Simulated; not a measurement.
Set up this calculation, as the native input.

* Task: single point
* Functional: HSE06 form with a typed share of exact exchange
* Potentials or basis: built-in PAW
* Cutoff: 420 eV (not typed: the program's choice for these potentials)
* k mesh: 5 × 5 × 5
* Occupations: fermi-dirac, width 0.05 eV
* Spin: no spin polarisation
* Screening (1/Å): 0.2
* Share of exact exchange: 0.05

The system is LiO.

```
Li O
1.0
     2.53812    0.00000    0.00000
     0.00000    2.53812    0.00000
     0.00000    0.00000    2.53812
Li O
1 1
Direct
  0.48935 0.54891 0.46859
  0.01065 0.95109 0.03141
```

The cell comes from a database or a generator and needn't be the stable form of this composition.

The cell isn't the ideal one: atom 1 moved 0.30 Å.

One way to write it, as run:

input

```
crystal:
  lattice:
    - [2.538121, 0.0, 0.0]
    - [0.0, 2.538121, 0.0]
    - [0.0, 0.0, 2.538121]
  atoms:
    - { symbol: Li, position: [0.4893516, 0.54891388, 0.46858795] }
    - { symbol: O, position: [0.0106484, 0.95108612, 0.03141205] }
hamiltonian:
  xc: { exchange: pbe, correlation: pbe, exx: { coeff: 0.05, omega: 0.2 } }
  pseudopotentials: { kind: paw }
kpoints:
  mp_grid: { grid: [5, 5, 5] }
scf:
  occupations: { method: fermi_dirac, width: 0.05 }
output:
  forces: true
  stress: true
  eigenvalues: true
```

It gave:

| Property | Result |
| --- | --- |
| Pressure | -3.6 GPa |
| Largest force | 0.470 eV/Å |
| Band gap on the k mesh | none (metal or under the smearing width) |

Caveat: the k mesh is coarse (spacing up to 0.50 Å⁻¹), so the values aren't converged, least of all with exact exchange; the pressure holds a Pulay correction of +0.7 GPa for the finite cutoff; an odd number of electrons without spin polarisation forces a metal; a magnetic or distorted state may lie lower; the PAW data sets come from PBE, with cores solved anew for the run's functional, which leaves a small shift of forces and pressure; the thresholds are loose for stress.

It took 2 min on 1 × NVIDIA H100 80GB HBM3 with 2 threads of AMD EPYC 7R13 Processor (Zen 3), with other jobs on the host, peak memory 1.2 GiB.
